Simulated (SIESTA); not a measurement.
Crystal: SiC (Moissanite 3C).

```
CELL_PARAMETERS angstrom
0.00000 2.17900 2.17900
2.17900 0.00000 2.17900
2.17900 2.17900 0.00000
ATOMIC_POSITIONS crystal
Si 0.00000 0.00000 0.00000
C 0.75000 0.75000 0.75000
```

Base run:

- Program: SIESTA 5.4.2
- Functional: vdW-DF-cx
- Potentials or basis: PseudoDojo 0.4 standard (PBE files)
- Basis: DZP (energy shift 0.003 Ry)
- Grid cutoff: 500 Ry
- Energy shift: 0.003 Ry
- k mesh: 10 × 10 × 10
- Occupations: fermi-dirac, width 0.05 eV
- Spin: no spin polarisation

Its results: band gap on the k mesh 1.31 eV, indirect (least direct gap 4.52 eV); pressure 5.0 GPa.

Question: The run is repeated on the same cell with these changes: functional from vdW-DF-cx to BLYP. What comes out?

Answer: Band gap on the k mesh 1.68 eV, indirect (least direct gap 4.83 eV); pressure 13.0 GPa.

Caveats: the potentials were made for another functional, which shifts forces and pressure; the basis of atomic orbitals isn't converged, which shifts pressures, moduli and gaps.

Not every run made on this cell is shown here.

Wall time of the runs with 2 atoms in the input: BLYP band structure, 43 s; vdW-DF-cx band structure, 62 s. They ran on one thread of Arm Neoverse V1. Launch command of the longer: `siesta SiC.fdf > SiC.out 2>&1`. Each time covers all that its run computed. The hosts were shared with other jobs.
